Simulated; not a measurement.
NbRu, DFT, r2SCAN, all-electron LAPW, scalar-relativistic, run on 1 thread of Arm Neoverse V2 on a shared host.

The cell is COD entry 1523398, as deposited and not checked against the literature; nothing was relaxed. The listed cell was then made from it by scaling, straining or moving an atom.

Command: `dft run input.yaml --threads 1 --pin off --max-ram 2048MiB --backend cpu --events-out ev --progress --plain --runs-dir out`

```yaml
crystal:
  lattice:
    - [3.2258995418, 0.0, 0.0]
    - [0.0, 3.2258995418, 0.0]
    - [0.0, 0.0, 3.2258995418]
  atoms:
    - { symbol: Nb, position: [0.0, 0.0, 0.0] }
    - { symbol: Ru, position: [0.5, 0.5, 0.5] }
kpoints:
  mp_grid: { grid: [11, 11, 11] }
scf:
  occupations: { method: fermi_dirac, width: 0.03 }
hamiltonian:
  xc: r2scan
  pseudopotentials: { kind: all_electron, lapw: { basis_error: 0.00025 } }
output:
  forces: true
  stress: true
  eigenvalues: true
```

Problem. How large is the problem that the program sets up?

Solution. 56 irreducible k-points, 365 plane waves at Γ, 35 bands.

Problem. Estimate the wall time and the peak memory.

Solution. 37 s of wall time for 12 SCF iterations, with a peak of 0.55 GiB. Times on shared machines scatter by tens of per cent.

Problem. And the same cell and mesh by frozen-core PAW, asked for forces, stress, eigenvalues, efg, write_density, write_potential, elf, on the same hardware?

Solution. 7.9 s, peak memory 0.42 GiB.
